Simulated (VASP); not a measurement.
GaN: single point with PBEsol

GaN:

```
CELL_PARAMETERS angstrom
0.00000 2.25350 2.25350
2.25350 0.00000 2.25350
2.25350 2.25350 0.00000
ATOMIC_POSITIONS crystal
Ga 0.03328 0.03328 0.87258
N 0.75000 0.75000 0.75000
```

The cell comes from a database or a generator and needn't be the stable form of this composition.

The cell isn't the ideal one: atom 1 (Ga) moved by (-0.300, +0.150) A along [1 1 0] and z.

```yaml
Program: VASP 6.6.1
Task: single point
Functional: PBEsol
Potentials_or_basis: VASP PAW PBE potentials, release 64 (Ga_d, N)
Cutoff: 520 eV
k_mesh: 10 × 10 × 10
Occupations: gaussian, width 0.05 eV
Spin: no spin polarisation
```

```json
{
  "Pressure": "4.8 GPa",
  "Largest force": "1.937 eV/Å",
  "Band gap on the k mesh": "1.37 eV, direct"
}
```

Forces on the atoms (eV/Å):
```
Ga   1.370  1.370  0.011
N   -1.370 -1.370 -0.011
```

Stress tensor (GPa, compression positive):
```
3.58 0.32 6.20
0.32 3.58 6.20
6.20 6.20 7.10
```

Levels at points of the mesh, in eV from the valence-band top:
| k point | band 6 | band 7 | band 8 | band 9 | band 10 | band 11 | band 12 | band 13 |
| --- | --- | --- | --- | --- | --- | --- | --- | --- |
| (0.00, 0.00, 0.00) | -13.57 | -0.84 | -0.55 | 0.00 | 1.37 | 10.06 | 10.24 | 10.41 |
| (0.50, 0.00, 0.00) | -12.16 | -7.68 | -2.13 | -0.49 | 4.24 | 7.91 | 9.22 | 11.73 |
| (0.00, 0.00, 0.50) | -12.23 | -6.54 | -1.50 | -1.16 | 3.84 | 8.00 | 9.19 | 9.72 |
| (0.50, 0.50, 0.50) | -12.17 | -7.91 | -2.04 | -0.55 | 4.37 | 7.95 | 9.36 | 11.69 |
| (0.50, 0.50, 0.00) | -11.82 | -6.69 | -3.32 | -2.44 | 2.62 | 5.82 | 11.01 | 13.73 |
| (0.00, 0.50, 0.50) | -11.76 | -6.59 | -3.39 | -2.51 | 2.66 | 5.93 | 10.98 | 13.77 |

Wall time 62 s on 1 thread of Intel(R) Xeon(R) Platinum 8375C CPU @ 2.90GHz (Ice Lake) (shared host), peak memory 0.22 GiB.

Caveat: the PAW data sets were made with another functional, which shifts forces and pressure a little.
